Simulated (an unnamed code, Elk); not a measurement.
## Density of states of Mg

```cif
data_structure
_symmetry_space_group_name_H-M 'P 1'
_symmetry_Int_Tables_number 1
_cell_length_a 3.2093
_cell_length_b 3.2093
_cell_length_c 5.2103
_cell_angle_alpha 90.000
_cell_angle_beta 90.000
_cell_angle_gamma 120.000
_cell_volume 46.47
loop_
_atom_site_label
_atom_site_type_symbol
_atom_site_fract_x
_atom_site_fract_y
_atom_site_fract_z
_atom_site_occupancy
Mg1 Mg 0.33333 0.66667 0.25000 1
Mg2 Mg 0.66667 0.33333 0.75000 1
```

The runs use the primitive cell with vectors (3.209, 0.000, 0.000), (-1.605, 2.779, 0.000), (0.000, 0.000, 5.210) Å, to which the k mesh refers.

The cell is COD entry 9008506, as deposited and not checked against the literature; nothing was relaxed.

Method: DFT, PBE, all-electron APW+lo, Dirac cores, scalar-relativistic bands (Elk 11.2.3 with local patches).

Numerical set-up: a Γ-centred 12×12×7 k mesh, Fermi–Dirac smearing of 0.0816 eV, R·Kmax = 8 on the mean sphere radius, lmax = 10, no spin polarisation; local orbitals for empty d or f shells were added to the species files; the unnamed code's LAPW agrees with Elk's plain run of this crystal in finding no gap (where the two part, Elk's levels and gaps are left out).

States per eV and cell, averaged over 0.6 eV, from -7.3 to 6.4 eV, with energies (bin centres) from the Fermi level; empty bins are left out. The partial columns, the largest 4 alone, are parts inside the muffin-tin spheres by angular momentum, or the part between the spheres (interstitial), summed over atoms of an element.

| E (eV) | total | interstitial | Mg p | Mg s | Mg d |
| --- | --- | --- | --- | --- | --- |
| -7.1 | 0.01 | 0.01 | 0.00 | 0.00 | 0.00 |
| -6.5 | 0.15 | 0.12 | 0.00 | 0.04 | 0.00 |
| -5.9 | 0.30 | 0.23 | 0.01 | 0.07 | 0.00 |
| -5.3 | 0.38 | 0.29 | 0.01 | 0.08 | 0.00 |
| -4.8 | 0.45 | 0.34 | 0.02 | 0.09 | 0.00 |
| -4.2 | 0.53 | 0.40 | 0.03 | 0.10 | 0.00 |
| -3.6 | 0.59 | 0.44 | 0.04 | 0.10 | 0.00 |
| -3.0 | 0.66 | 0.50 | 0.06 | 0.10 | 0.00 |
| -2.4 | 0.75 | 0.56 | 0.07 | 0.10 | 0.01 |
| -1.9 | 0.78 | 0.59 | 0.09 | 0.08 | 0.01 |
| -1.3 | 0.90 | 0.69 | 0.12 | 0.08 | 0.01 |
| -0.7 | 0.84 | 0.64 | 0.12 | 0.07 | 0.01 |
| -0.1 | 0.71 | 0.54 | 0.09 | 0.06 | 0.02 |
| 0.5 | 0.75 | 0.56 | 0.08 | 0.09 | 0.02 |
| 1.0 | 1.12 | 0.84 | 0.13 | 0.10 | 0.04 |
| 1.6 | 0.98 | 0.75 | 0.13 | 0.07 | 0.04 |
| 2.2 | 1.02 | 0.76 | 0.12 | 0.09 | 0.04 |
| 2.8 | 1.09 | 0.81 | 0.14 | 0.10 | 0.05 |
| 3.3 | 1.03 | 0.75 | 0.13 | 0.09 | 0.05 |
| 3.9 | 1.14 | 0.84 | 0.15 | 0.08 | 0.06 |
| 4.5 | 1.18 | 0.87 | 0.16 | 0.07 | 0.07 |
| 5.1 | 1.04 | 0.76 | 0.14 | 0.07 | 0.07 |
| 5.7 | 1.16 | 0.84 | 0.15 | 0.10 | 0.08 |
| 6.2 | 1.24 | 0.88 | 0.16 | 0.10 | 0.08 |

Wall times with 2 atoms in the input: unnamed code, 11 s on one thread (processor not recorded). Time covers all that its run computed. Some hosts were shared with other jobs. The unnamed code was a development build.
